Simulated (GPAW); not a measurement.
# SiC (Moissanite 3C) (F-43m) in GPAW: single point with B3LYP

Aim: the single point of SiC (Moissanite 3C) with B3LYP.

All numbers are computed with GPAW 26.7.0; they aren't measurements. Logs are shortened: lines on timing, memory, paths and dates and some standing lists are left out, and cuts for length are marked. The log counts tension as positive stress, the text compression.

### Step 1. The structure

The structure is cubic, space group F-43m (No. 216). The conventional cell has a = 4.358 Å, b = 4.358 Å, c = 4.358 Å, α = 90.00°, β = 90.00°, γ = 90.00°. Si (site symmetry -43m) is surrounded by 4 C at 1.89 Å. C (site symmetry -43m) has 4 Si at 1.89 Å as nearest neighbours.

### Step 2. Single point, B3LYP

The input, run.py:

```python
import spglib
from ase import Atoms
from ase.dft.bandgap import bandgap
from ase.io import read, write
from gpaw import GPAW, PW

atoms = read('SiC.cif')
cell, positions, numbers = spglib.find_primitive(
    (atoms.cell[:], atoms.get_scaled_positions(), atoms.numbers), symprec=1e-4)
atoms = Atoms(numbers, cell=cell, scaled_positions=positions, pbc=True)

calc = GPAW(mode=PW(600),
            xc='B3LYP',
            kpts={'size': (5, 5, 5), 'gamma': True},
            occupations={'name': 'fermi-dirac', 'width': 0.05},
            nbands=9,
            convergence={'density': 1e-05, 'energy': 1e-05},
            maxiter=60,
            txt='gpaw.txt')
atoms.calc = calc
energy = atoms.get_potential_energy()
calc.write('gs.gpw')
write('result.traj', atoms)
print(f'Energy: {energy:.6f} eV')
print('Fermi level:', round(calc.get_fermi_level(), 4), 'eV')
print(f'Gap: {bandgap(calc)[0]:.4f} eV, direct: {bandgap(calc, direct=True)[0]:.4f} eV')
```

The input, SiC.cif:

```cif
data_SiC
_cell_length_a 4.35800000
_cell_length_b 4.35800000
_cell_length_c 4.35800000
_cell_angle_alpha 90.00000000
_cell_angle_beta 90.00000000
_cell_angle_gamma 90.00000000
_space_group_name_H-M_alt 'F-43m'
_space_group_name_Hall 'F -4 2 3'
_space_group_IT_number 216
loop_
_space_group_symop_operation_xyz
'x,y,z'
'y,-x,-z'
'-x,-y,z'
'-y,x,-z'
'x,-y,-z'
'y,x,z'
'-x,y,-z'
'-y,-x,z'
'z,x,y'
'-z,y,-x'
'z,-x,-y'
'-z,-y,x'
'-z,x,-y'
'z,y,x'
'-z,-x,y'
'z,-y,-x'
'y,z,x'
'-x,-z,y'
'-y,z,-x'
'x,-z,-y'
'-y,-z,x'
'x,z,y'
'y,-z,-x'
'-x,z,-y'
'x,y+1/2,z+1/2'
'y,-x+1/2,-z+1/2'
'-x,-y+1/2,z+1/2'
'-y,x+1/2,-z+1/2'
'x,-y+1/2,-z+1/2'
'y,x+1/2,z+1/2'
'-x,y+1/2,-z+1/2'
'-y,-x+1/2,z+1/2'
'z,x+1/2,y+1/2'
'-z,y+1/2,-x+1/2'
'z,-x+1/2,-y+1/2'
'-z,-y+1/2,x+1/2'
'-z,x+1/2,-y+1/2'
'z,y+1/2,x+1/2'
'-z,-x+1/2,y+1/2'
'z,-y+1/2,-x+1/2'
'y,z+1/2,x+1/2'
'-x,-z+1/2,y+1/2'
'-y,z+1/2,-x+1/2'
'x,-z+1/2,-y+1/2'
'-y,-z+1/2,x+1/2'
'x,z+1/2,y+1/2'
'y,-z+1/2,-x+1/2'
'-x,z+1/2,-y+1/2'
'x+1/2,y,z+1/2'
'y+1/2,-x,-z+1/2'
'-x+1/2,-y,z+1/2'
'-y+1/2,x,-z+1/2'
'x+1/2,-y,-z+1/2'
'y+1/2,x,z+1/2'
'-x+1/2,y,-z+1/2'
'-y+1/2,-x,z+1/2'
'z+1/2,x,y+1/2'
'-z+1/2,y,-x+1/2'
'z+1/2,-x,-y+1/2'
'-z+1/2,-y,x+1/2'
'-z+1/2,x,-y+1/2'
'z+1/2,y,x+1/2'
'-z+1/2,-x,y+1/2'
'z+1/2,-y,-x+1/2'
'y+1/2,z,x+1/2'
'-x+1/2,-z,y+1/2'
'-y+1/2,z,-x+1/2'
'x+1/2,-z,-y+1/2'
'-y+1/2,-z,x+1/2'
'x+1/2,z,y+1/2'
'y+1/2,-z,-x+1/2'
'-x+1/2,z,-y+1/2'
'x+1/2,y+1/2,z'
'y+1/2,-x+1/2,-z'
'-x+1/2,-y+1/2,z'
'-y+1/2,x+1/2,-z'
'x+1/2,-y+1/2,-z'
'y+1/2,x+1/2,z'
'-x+1/2,y+1/2,-z'
'-y+1/2,-x+1/2,z'
'z+1/2,x+1/2,y'
'-z+1/2,y+1/2,-x'
'z+1/2,-x+1/2,-y'
'-z+1/2,-y+1/2,x'
'-z+1/2,x+1/2,-y'
'z+1/2,y+1/2,x'
'-z+1/2,-x+1/2,y'
'z+1/2,-y+1/2,-x'
'y+1/2,z+1/2,x'
'-x+1/2,-z+1/2,y'
'-y+1/2,z+1/2,-x'
'x+1/2,-z+1/2,-y'
'-y+1/2,-z+1/2,x'
'x+1/2,z+1/2,y'
'y+1/2,-z+1/2,-x'
'-x+1/2,z+1/2,-y'
loop_
_atom_site_label
_atom_site_type_symbol
_atom_site_symmetry_multiplicity
_atom_site_Wyckoff_symbol
_atom_site_fract_x
_atom_site_fract_y
_atom_site_fract_z
_atom_site_occupancy
Si1 Si 4 a 0.0000000000 0.0000000000 0.0000000000 1
C1 C 4 c 0.2500000000 0.2500000000 0.2500000000 1
```

Potentials or basis: GPAW PAW data sets (gpaw-data 1.2.1), pw.

Run with:

```console
> OMP_NUM_THREADS=1 python run.py
```

gpaw.txt:

```text
__  _  _
 | _ |_)|_||  |
 |__||  | ||/\| - 26.7.0

Input parameters:
  mode=PW(ecut=600.0),
  convergence={'density': 1e-05, 'energy': 1e-05},
  kpts=MonkhorstPack(size=(5, 5, 5), gamma=True),
  maxiter=60,
  nbands=9,
  occupations=Occupations(name='fermi-dirac', width=0.05),
  xc=XC(name='B3LYP')

Diagonalizing LCAO Hamiltonian
Converting LCAO to pw mode

           C
       Si

Atoms  # Å, Bohr magnetons
|   | symbol |        x |        y |        z |    initial magnetic moments |
|---|--------|----------|----------|----------|-----------------------------|
| 0 |     Si | 0.000000 | 0.000000 | 0.000000 | ( 0.0000,  0.0000,  0.0000) |
| 1 |      C | 1.089500 | 1.089500 | 1.089500 | ( 0.0000,  0.0000,  0.0000) |

Unit cell  # Å
| periodic |        x |        y |        z |  lengths |    angles |
|----------|----------|----------|----------|----------|-----------|
|      yes | 0.000000 | 2.179000 | 2.179000 | 3.081571 | 60.000000 |
|      yes | 2.179000 | 0.000000 | 2.179000 | 3.081571 | 60.000000 |
|      yes | 2.179000 | 2.179000 | 0.000000 | 3.081571 | 60.000000 |

Number of symmetries: 24
Symmetry operations  # r_c * U_cc + t_c -> r_c
|    | kind |            matrix            |
|----|------|------------------------------|
|  0 |  E   |  1, 0, 0,  0, 1, 0,  0, 0, 1 |
|  1 |  σ   |  1, 0, 0,  0, 0, 1,  0, 1, 0 |
|  2 |  σ   |  1, 0,-1,  0, 1,-1,  0, 0,-1 |
|  3 |  C3  |  1, 0,-1,  0, 0,-1,  0, 1,-1 |
|  4 |  C3  |  1,-1, 0,  0,-1, 1,  0,-1, 0 |
|  5 |  σ   |  1,-1, 0,  0,-1, 0,  0,-1, 1 |
|  6 |  σ   |  0, 1, 0,  1, 0, 0,  0, 0, 1 |
|  7 |  C3  |  0, 1, 0,  0, 0, 1,  1, 0, 0 |
|  8 |  C2  |  0, 1,-1,  1, 0,-1,  0, 0,-1 |
|  9 |  S4  |  0, 1,-1,  0, 0,-1,  1, 0,-1 |
| 10 |  C3  |  0, 0, 1,  1, 0, 0,  0, 1, 0 |
| 11 |  σ   |  0, 0, 1,  0, 1, 0,  1, 0, 0 |
| 12 |  S4  |  0, 0,-1,  1, 0,-1,  0, 1,-1 |
| 13 |  C3  |  0, 0,-1,  0, 1,-1,  1, 0,-1 |
| 14 |  S4  |  0,-1, 1,  1,-1, 0,  0,-1, 0 |
| 15 |  C2  |  0,-1, 1,  0,-1, 0,  1,-1, 0 |
| 16 |  C3  |  0,-1, 0,  1,-1, 0,  0,-1, 1 |
| 17 |  S4  |  0,-1, 0,  0,-1, 1,  1,-1, 0 |
| 18 |  S4  | -1, 1, 0, -1, 0, 1, -1, 0, 0 |
| 19 |  C3  | -1, 1, 0, -1, 0, 0, -1, 0, 1 |
| 20 |  C3  | -1, 0, 1, -1, 1, 0, -1, 0, 0 |
| 21 |  S4  | -1, 0, 1, -1, 0, 0, -1, 1, 0 |
| 22 |  σ   | -1, 0, 0, -1, 1, 0, -1, 0, 1 |
| 23 |  C2  | -1, 0, 0, -1, 0, 1, -1, 1, 0 |

BZ-sampling:
  Number of BZ points: 125
  Number of IBZ points: 10

  Monkhorst-Pack size: [5, 5, 5]
  Monkhorst-Pack shift: [0, 0, 0]

K-points  # in reciprocal-cell coordinates
|   |                                coordinates |     weight |
|---|--------------------------------------------|------------|
| 0 | (  0.00000000,   0.00000000,   0.00000000) | 0.00800000 |
| 1 | (  0.20000000,   0.20000000,   0.00000000) | 0.04800000 |
| 2 | (  0.20000000,   0.20000000,   0.20000000) | 0.06400000 |
| 3 | (  0.40000000,   0.20000000,  -0.20000000) | 0.19200000 |
| 4 | (  0.40000000,   0.20000000,   0.20000000) | 0.09600000 |
| 5 | (  0.40000000,   0.40000000,  -0.40000000) | 0.19200000 |
| 6 | (  0.40000000,   0.40000000,  -0.20000000) | 0.09600000 |
| 7 | (  0.40000000,   0.40000000,   0.00000000) | 0.04800000 |
| 8 | (  0.40000000,   0.40000000,   0.20000000) | 0.19200000 |
| 9 | (  0.40000000,   0.40000000,   0.40000000) | 0.06400000 |

Plane wave coefficients: 701
Cutoff: 600.0 eV

Spin-components: 1 (collinear spins)
Bands:           9
Projectors:      10
Spin-degeneracy: 2
Datatype:        complex128

Parallelization:
  kpt:    1
  domain: 1
  band:   1

Density:
  Valence electrons: 8.0
  Components: 1
  Grid points: [18 18 18]
  Charge: 0.0  # |e|

Potential:
  Grid points: [18 18 18]

species:
  Si:
    name:    Silicon
    Z:       14.0
    valence: 4
    core:    10
    charge:  0.0  # [|e|]
    compensation charges:
      type: gauss
      rc: 0.33  # [Å]
      lmax: 2
    cutoffs:
      filter: 1.86  # [Å]
      core: 2.06  # [Å]
    projectors
    | kind |    occ | energy [eV] | rcut [Å] |
    |------|--------|-------------|----------|
    |   3s |  2.000 |     -10.812 |    1.058 |
    |   3p |  2.000 |      -4.081 |    1.058 |
    |    s |        |      16.399 |    1.058 |
    |    p |        |      23.130 |    1.058 |
    |    d |        |       0.000 |    1.058 |

    Using partial waves for Si as LCAO basis

  C:
    name:    Carbon
    Z:       6.0
    valence: 4
    core:    2
    charge:  0.0  # [|e|]
    compensation charges:
      type: gauss
      rc: 0.20  # [Å]
      lmax: 2
    cutoffs:
      filter: 1.14  # [Å]
      core: 1.14  # [Å]
    projectors
    | kind |    occ | energy [eV] | rcut [Å] |
    |------|--------|-------------|----------|
    |   2s |  2.000 |     -13.751 |    0.635 |
    |   2p |  2.000 |      -5.284 |    0.635 |
    |    s |        |      13.461 |    0.635 |
    |    p |        |      21.927 |    0.635 |
    |    d |        |       0.000 |    0.635 |

    Using partial waves for C as LCAO basis

Reference energy: -8913.972366  # eV

eigensolver:
  PPCG
  Converge bands: occupied
  niter=2

density mixing:
  MSR1-Mixer
  Pratt-step length: 0.05
  Maximum mixing coefficient: 0.75
  Old densities: 10
  SVD Regularization: 0.005
  Good broyden scale: 1.0
  Trust region scale: 1.0
  Backstep threshold: 4.0
  History deletion threshold: 6.0
  Fourier metric: weight=20.0, sigma=0.015

occupation numbers:
  Fermi-Dirac:
    width: 0.0500  # eV

poisson solver:
  ecut: 4800.0  # eV

xc functional:
  name: HYB_GGA_XC_B3LYP with 2 nearest neighbor stencil

convergence criteria:
- Maximum integral of absolute [dens]ity change: 1e-05 electrons / valence electron
- Maximum [total energy] change in last 3 cyles: 1e-05 eV / valence electron
- Maximum integral of absolute [eigenst]ate change: 4e-08 eV^2 / valence electron
maximum number of iterations: 60

IBZ(<points: 10, symmetries: 24>)
Occupied bands: 4
SCF iterations
|iter     | |      energy | eigst |  dens |
|---------|-|-------------|-------|-------|
|iter:   1| | -157.474863 | -0.09 |       |
|iter:   2| |  -22.069994 | -1.27 | -0.49 |
|iter:   3| |  -20.136717 | -0.83 | -0.54 |
|iter:   4| |  -20.290717 | -1.54 | -1.14 |
|iter:   5| |  -20.295595 | -2.37 | -1.63 |
|iter:   6| |  -20.293639 | -4.04 | -1.91 |
|iter:   7| |  -20.293491 | -3.85 | -2.37 |
|iter:   8| |  -20.293413 | -5.09 | -2.66 |
|iter:   9| |  -20.293409 | -5.41 | -3.19 |
|iter:  10| |  -20.293410c| -7.95c| -3.71 |
|iter:  11| |  -20.293409c| -7.26 | -3.98 |
|iter:  12| |  -20.293410c| -8.75c| -5.12c|

Converged in 12 steps
Energy contributions relative to reference atoms: (reference = -8913.972366)

Energy contributions:
  Kinetic:          18.174792
  Coulomb:         -15.030849
  Zero:             -0.016960
  External:          0.000000
  Xc:              116.690953
  Entropy:          -0.000000
  Spinorbit:         0.000000
  Hybrid_Xc_Cc:      -123.001190
  Hybrid_Xc_Vc:        -2.247567
  Hybrid_Xc_Vv:       -14.862588
  ----------------------------
  Free energy:     -20.293410
  Extrapolated:    -20.293410

dipole moment: (-10.675993, -10.675993, -10.675993)  # |e|*Ang

Fermi level: 9.191
Eigenvalues  # (at kpt = [0.000, 0.000, 0.000])
| band index |      eig [eV] | occ [0-2] |
|------------|---------------|-----------|
|          0 |        -8.912 |     2.000 |
|          1 |         7.648 |     2.000 |
|          2 |         7.648 |     2.000 |
|          3 |         7.648 |     2.000 |
|          4 |        15.796 |     0.000 |
|          5 |        16.684 |     0.000 |
|          6 |        16.684 |     0.000 |
|          7 |        16.684 |     0.000 |
|          8 |        24.169 |     0.000 |

Gap: 3.472 eV
Transition (v -> c):
  (s=0, k=0, n=3, [0.00, 0.00, 0.00]) -> (s=0, k=7, n=4, [0.40, 0.40, 0.00])
Direct/indirect transitions are different
Direct gap: 6.627 eV
Transition at: (s=0, k=7, n=3, [0.40, 0.40, 0.00])
# Writing to gs.gpw (mode='')
```

Run time: 8.9 min. Hardware: 1 thread of Intel Xeon 6975P-C (Granite Rapids), shared host; peak memory 0.22 GiB.

Results:

| Property | Result |
| --- | --- |
| Free energy | -20.2934 eV |
| Band gap on the k mesh | 3.47 eV, indirect (least direct gap 6.63 eV) |

Caveat: the k mesh is coarse (spacing up to 0.50 Å⁻¹), so the values aren't converged, least of all with exact exchange; an odd mesh through Γ misses points on the zone boundary, where band edges often lie.
